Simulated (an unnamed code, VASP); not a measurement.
## MgO2: VASP beside the unnamed code

File INCAR:

```
PREC = Accurate
ENCUT = 520
EDIFF = 1E-7
ISMEAR = 0
SIGMA = 0.014
LREAL = F
LASPH = T
NELM = 100
ALGO = Normal
ISIF = 2
LWAVE = F
LCHARG = F
GGA = PE
NBANDS = 40
```

KPOINTS

```
Automatic mesh
0
Gamma
  6 6 6
```

Contents of POSCAR:

```
MgO2
1.0
    4.8286124700      0.0000000000      0.0000000000
    0.0000000000      4.8286124700      0.0000000000
    0.0000000000      0.0000000000      4.8286124700
Mg O
4 8
Direct
    0.0000000000      0.0000000000      0.0000000000
    0.5000000000      0.0000000000      0.5000000000
    0.5000000000      0.5000000000      0.0000000000
    0.0000000000      0.5000000000      0.5000000000
    0.5894244400      0.9105755600      0.0894244400
    0.9105755600      0.0894244400      0.5894244400
    0.0894244400      0.5894244400      0.9105755600
    0.4105755600      0.4105755600      0.4105755600
    0.5894244400      0.5894244400      0.5894244400
    0.9105755600      0.4105755600      0.0894244400
    0.0894244400      0.9105755600      0.4105755600
    0.4105755600      0.0894244400      0.9105755600
```

File input.yaml:

```yaml
crystal:
  lattice:
    - [4.82861247, 0.0, 0.0]
    - [0.0, 4.82861247, 0.0]
    - [0.0, 0.0, 4.82861247]
  atoms:
    - { symbol: Mg, position: [0.0, 0.0, 0.0] }
    - { symbol: Mg, position: [0.5, 0.0, 0.5] }
    - { symbol: Mg, position: [0.5, 0.5, 0.0] }
    - { symbol: Mg, position: [0.0, 0.5, 0.5] }
    - { symbol: O, position: [0.58942444, 0.91057556, 0.08942444] }
    - { symbol: O, position: [0.91057556, 0.08942444, 0.58942444] }
    - { symbol: O, position: [0.08942444, 0.58942444, 0.91057556] }
    - { symbol: O, position: [0.41057556, 0.41057556, 0.41057556] }
    - { symbol: O, position: [0.58942444, 0.58942444, 0.58942444] }
    - { symbol: O, position: [0.91057556, 0.41057556, 0.08942444] }
    - { symbol: O, position: [0.08942444, 0.91057556, 0.41057556] }
    - { symbol: O, position: [0.41057556, 0.08942444, 0.91057556] }
hamiltonian:
  xc: pbe
  pseudopotentials: { kind: paw }
kpoints:
  mp_grid: { grid: [6, 6, 6] }
scf:
  occupations: { method: gaussian, width: 0.014 }
output:
  forces: true
  stress: true
  eigenvalues: true
  write_density: true
  write_potential: true
  elf: true
  volumetric_format: npy
```

The cell is a database's computed one.

Alike in both runs: task single point; functional PBE; k mesh 6 × 6 × 6; occupations gaussian, width 0.014 eV; no spin polarisation.

|  | VASP | unnamed code |
| --- | --- | --- |
| version | VASP 6.6.1 | unnamed code |
| potentials or method | VASP PAW PBE potentials, release 64 (Mg, O) | unnamed-code PAW |
| plane-wave cutoff (eV) | 520 | 420 |
| valence electrons in the cell | 56 | 88 |

|  | VASP | unnamed code | unnamed code less VASP |
| --- | --- | --- | --- |
| gap on the k mesh at the Fermi level (eV) | 3.95 | 3.98 | +0.029 |
| least direct gap on the mesh (eV) | 4.08 | 4.11 | +0.029 |
| pressure (GPa) | 5.3 | 5.6 | +0.28 |
| rms of the force components (eV/Å) | 0.041 | 0.038 | -0.0022 |

Atom by atom the forces differ by 0.079 eV/Å (rms over components). The two sets of potentials don't hold the same shells in valence.

Caveats: the pressure holds a Pulay correction of +0.9 GPa for the finite cutoff (unnamed code). A k mesh can miss the band edges. A hybrid or GW would open this gap; PBE tends to underestimate it.

Run times:

- unnamed code: 4.1 s of wall time on 4 threads of an Arm Neoverse V1, started by `dft run input.yaml --threads 4 --pin off --max-ram 11264MiB --backend cpu --events-out ev --progress --plain --runs-dir out`.

Each time is that of a single run on a host shared with other jobs, which can slow it. A run may also have computed things that aren't shown. The unnamed code was a development build. These times show the scale of the cost.
